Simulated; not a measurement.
Runs of the program on Ba. Symmetry: Im-3m, No. 229, cubic system. The conventional cell has a = 5.013 Å, b = 5.013 Å, c = 5.013 Å, α = 90.00°, β = 90.00°, γ = 90.00°. Ba (site symmetry m-3m) is surrounded by 8 Ba at 4.34 Å.

```tsv
task	level	potentials or basis	cell	k mesh	cutoff (eV)	smearing	basis error allowed	gap on the mesh (eV)	pressure (GPa)	V0 of scaled cells (Å³/atom)	B0 (GPa)
band structure	PBE	all-electron LAPW, scalar-relativistic	as given	6 × 6 × 6	74	fermi-dirac 0.05 eV	0.001 eV/atom	-	(b)	-	-
single point	PBE	all-electron LAPW, scalar-relativistic	as given	8 × 8 × 8	74	gaussian 0.1 eV	0.001 eV/atom	none	0.0	-	-
equation of state	PBE	all-electron LAPW, scalar-relativistic	as given	8 × 8 × 8	-	fermi-dirac 0.05 eV	0.0005 eV/atom	-	-	62.93	9
band structure	PBEsol	all-electron PAW datasets made for the crystal	as given	8 × 8 × 8	220	fermi-dirac 0.05 eV	-	-	-0.7	-	-
band structure	PBEsol	all-electron LAPW, scalar-relativistic	as given	6 × 6 × 6	74	fermi-dirac 0.05 eV	0.001 eV/atom	-	-0.6	-	-
projected density of states	revPBE-LDA	all-electron LAPW, inner shells corrected to Dirac's equation	as given	8 × 8 × 8	81	fermi-dirac 0.05 eV	0.0005 eV/atom	-	(a)	-	-
single point	PBEsol	all-electron LAPW, scalar-relativistic	as given	8 × 8 × 8	74	gaussian 0.05 eV	0.001 eV/atom	none	-0.7	-	-
band structure	PBEsol	all-electron LAPW, inner shells corrected to Dirac's equation	as given	8 × 8 × 8	74	fermi-dirac 0.05 eV	0.001 eV/atom	-	-0.7	-	-
single point	RPBE	all-electron LAPW, scalar-relativistic	as given	8 × 8 × 8	74	gaussian 0.1 eV	0.001 eV/atom	none	0.7	-	-
relaxation of cell and atoms	PBE	all-electron LAPW, scalar-relativistic	relaxed	6 × 6 × 6	-	fermi-dirac 0.05 eV	0.001 eV/atom	-	0.0	-	-
band structure	PBEsol	all-electron LAPW, scalar-relativistic	as given	8 × 8 × 8	74	fermi-dirac 0.05 eV	0.001 eV/atom	-	-0.7	-	-
equation of state	r2SCAN	all-electron LAPW, scalar-relativistic	as given	8 × 8 × 8	-	fermi-dirac 0.05 eV	0.001 eV/atom	-	-	64.78	9
```

Alike in all rows: no spin polarisation.

Fill in the values left out.

(a) 1.4; (b) 0.1.

Caveats: the k mesh is thin for a metal, which can move the energy by tens of meV per atom (some runs).

A k mesh can miss the band edges, and the runs leave out spin-orbit coupling on Ba.

A gap of «none» marks a metal or a gap under the smearing width.

Not every run made on this cell is shown here.

Time and hardware: 12 timed runs behind this took 1.6 to 20 s of wall time each (median 2.6 s), on one thread of various Arm Neoverse and Intel Xeon processors. Of these: PBEsol single point, 1.6 s; PBE single point, 1.7 s; PBE band structure, 1.9 s; PBEsol band structure (4 runs), 2.2 to 3.9 s each; PBE equation of state, 12 s; r2SCAN equation of state, 20 s. The times give a sense of scale, and aren't a controlled comparison. The hosts were shared, so the times are rough. The program was a development build.
